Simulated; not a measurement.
## Deforming YbAs

```
CELL_PARAMETERS angstrom
0.00000 2.84900 2.84900
2.84900 0.00000 2.84900
2.84900 2.84900 0.00000
ATOMIC_POSITIONS crystal
Yb 0.00000 0.00000 0.00000
As 0.50000 0.50000 0.50000
```

Atoms are numbered in the order listed.

The cell is COD entry 9008770, as deposited and not checked against the literature; nothing was relaxed.

Where the f shell is localised, expect the real compound to differ from this run without U.

Spin–orbit coupling is left out, though it moves levels of the heavy atoms by tenths of an eV or more.

Method: DFT, PBE, all-electron LAPW, scalar-relativistic.

Sampling and basis: a Γ-centred 10×10×10 k mesh, Fermi–Dirac smearing of 0.05 eV, basis error target 1 meV/atom, no spin polarisation.

The unchanged cell is at 3.67 GPa, so energy changes include a term −P ΔV where the volume moves.

In a metal, stresses and small energies carry noise from the k mesh.

x, y and z are the Cartesian axes of the cell as listed; fractional coordinates follow a strain, and an engineering shear is twice the off-diagonal strain component.

(1) One change gave: energy change -11 meV/atom; stress change (xx, yy, zz, yz, xz, xy) -3.51, -3.51, -0.73, 0.00, 0.00, 0.00 GPa, compression positive. Which change was it?
A. z strained by +1 % at fixed volume
B. atom 2 (As) moved by (0.0849, 0.0849, 0.0000) Å
C. x and y strained by +2 %, z held

Answers

(1) C. For z strained by +1 % at fixed volume: energy change +2 meV/atom; stress change (xx, yy, zz, yz, xz, xy) 0.83, 0.83, -1.54, 0.00, 0.00, 0.00 GPa, compression positive. For atom 2 (As) moved by (0.0849, 0.0849, 0.0000) Å: energy change +22 meV/atom; stress change (xx, yy, zz, yz, xz, xy) 0.63, 0.63, -0.16, 0.00, 0.00, -0.29 GPa, compression positive; change of the force on As2 (-0.510, -0.510, 0.000) eV/Å.

Timing: 4 timed runs behind this (inputs of 2 atoms) took 20 to 76 s of wall time each, on one thread (processor not recorded). The program was a development build.
